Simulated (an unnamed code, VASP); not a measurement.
This is a calculation of EuS for VASP 6.6.1.

The input INCAR:

```
SYSTEM = EuS
PREC = Accurate
ENCUT = 520
EDIFF = 1E-7
ISMEAR = -1
SIGMA = 0.05
LREAL = .False.
LASPH = .True.
NELM = 120
ALGO = Normal
ISIF = 2
LWAVE = .False.
LCHARG = .False.
ISPIN = 2
MAGMOM = 7 0
LORBIT = 11
LMAXMIX = 6
GGA = PE
NBANDS = 22
```

File KPOINTS:

```
regular mesh
0
Gamma
  8 8 8
  0 0 0
```

POSCAR

```
EuS
1.0
    0.0000000000      2.9382450654      2.9382450654
    2.9382450654      0.0000000000      2.9382450654
    2.9382450654      2.9382450654      0.0000000000
Eu S
1 1
Direct
    0.0000000000      0.0000000000      0.0000000000
    0.5000000000      0.5000000000      0.5000000000
```

Potentials or basis: VASP PAW PBE potentials, release 64 (Eu, S).

The run is started by

```console
$ cat potpaw_PBE.64/Eu/POTCAR potpaw_PBE.64/S/POTCAR > POTCAR
$ mpirun -np 1 vasp_std > vasp.out
```

Problem. Translate it to the unnamed code. Potentials there: unnamed-code PAW.

Solution. As run (the cutoff follows the program's own potentials):

input.yaml

```yaml
crystal:
  lattice:
    - [0.0, 2.9382450654, 2.9382450654]
    - [2.9382450654, 0.0, 2.9382450654]
    - [2.9382450654, 2.9382450654, 0.0]
  atoms:
    - { symbol: Eu, position: [0.0, 0.0, 0.0], spin: 7.0 }
    - { symbol: S, position: [0.5, 0.5, 0.5] }
hamiltonian:
  xc: pbe
  pseudopotentials: { kind: paw }
magnetization:
  spin_polarized: true
kpoints:
  mp_grid: { grid: [8, 8, 8] }
scf:
  occupations: { method: fermi_dirac, width: 0.05 }
output:
  forces: true
  stress: true
  eigenvalues: true
```

Potentials or basis: unnamed-code PAW.

The run is started by

```console
$ dft run input.yaml --threads 1 --pin off --max-ram 3584MiB --backend cpu --events-out ev --progress --plain --runs-dir out
```

Both were run:

|  | VASP | unnamed code | unnamed code less VASP |
| --- | --- | --- | --- |
| gap on the k mesh at the Fermi level (eV) | none | none | - |
| pressure (GPa) | -1.0 | -0.7 | +0.32 |
| net moment per atom (μB) | 3.48 | 3.49 | +0.002 |
| size of the moment on the site where the two differ most (μB) | 6.57 | 6.73 | +0.159 |

Site moments also hang on the region over which each program counts them. A gap of «none» marks a metal or a gap that the smearing closes.

Caveats: spin-orbit coupling is left out, which moves the levels of the heavy elements; a cell with one magnetic atom can't hold antiferromagnetic order, which such compounds often take; without U or exact exchange the f levels are misplaced, which can close gaps and shift moments and volumes. The state reached can hang on the start; a lower one may exist.

Time and hardware:

|  | VASP | unnamed code |
| --- | --- | --- |
| wall time | not given | 7 s |
| run on | 1 core | 1 thread |
| processor | Intel Xeon Platinum 8559C (Emerald Rapids) | Intel Xeon at 2.3 GHz |
| launch command | `mpirun -np 1 vasp_std > vasp.out` | `dft run input.yaml --threads 1 --pin off --max-ram 3584MiB --backend cpu --events-out ev --progress --plain --runs-dir out` |

Each time is that of a single run on a shared host, so it is rough. A run may also have computed things that aren't shown. The unnamed code was a development build. These times show the scale of the cost.
